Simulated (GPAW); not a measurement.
Here is a GPAW 26.7.0 calculation.

run.py

```python
from ase.eos import EquationOfState
from ase.io import Trajectory, read
from ase.units import GPa
from gpaw import GPAW, PW

atoms = read('RbAu.xyz')

traj = Trajectory('eos.traj', 'w')
volumes, energies = [], []
for x in [0.94, 0.96, 0.98, 1.0, 1.02, 1.04, 1.06]:
    a = atoms.copy()
    a.set_cell(atoms.cell * x**(1 / 3), scale_atoms=True)
    calc = GPAW(mode=PW(600),
                xc='PBE',
                kpts={'size': (7, 7, 7), 'gamma': True},
                occupations={'name': 'fermi-dirac', 'width': 0.05},
                nbands=20,
                convergence={'density': 1e-05, 'energy': 1e-05},
                maxiter=150,
                txt=f'eos-{x:.2f}.txt')
    a.calc = calc
    energies.append(a.get_potential_energy(force_consistent=True))
    volumes.append(a.get_volume())
    p = -a.get_stress()[:3].mean() / GPa
    calc.write(f'eos-{x:.2f}.gpw')
    traj.write(a)
    print(f'{x:.2f} {volumes[-1]:10.4f} A^3 {energies[-1]:14.6f} eV {p:9.3f} GPa', flush=True)

v0, e0, B = EquationOfState(volumes, energies, eos='birchmurnaghan').fit()
print(f'V0 = {v0:.4f} A^3, E0 = {e0:.6f} eV, B0 = {B / GPa:.2f} GPa')
```

The input RbAu.xyz:

```xyz
2
Lattice="4.0980000000 0.0000000000 0.0000000000 0.0000000000 4.0980000000 0.0000000000 0.0000000000 0.0000000000 4.0980000000" Properties=species:S:1:pos:R:3 pbc="T T T"
Au     0.0000000000      0.0000000000      0.0000000000
Rb     2.0490000000      2.0490000000      2.0490000000
```

Potentials or basis: GPAW PAW data sets (gpaw-data 1.2.1), pw.

Launch:

```sh
$ OMP_NUM_THREADS=1 python run.py
```

**Question.** Estimate the bulk modulus.

**Answer.** 12.0 GPa (rough).

**Question.** Estimate the equilibrium volume.

**Answer.** 37.08 Å³/atom (rough: see the caveat).

Energy against volume, from the lowest point:
```tsv
volume (Å³/atom)	energy (meV/atom)
32.345	29.12
33.034	20.30
33.722	13.30
34.410	7.93
35.098	4.02
35.786	1.42
36.475	0.00
```

Caveat: with these Cu and Au data sets, volumes or pressures lay over 1.5 % or 2 GPa off other programs in two to four cells of ten; the minimum lies near or beyond the end of the volumes run. The run has no spin-orbit coupling, so splittings on Au are missing.

Cost: the PBE equation of state behind this (2 atoms in its input) took 75 s of wall time on one thread of Intel Xeon Platinum 8488C (Sapphire Rapids). The host was shared with other jobs, which can slow a run.
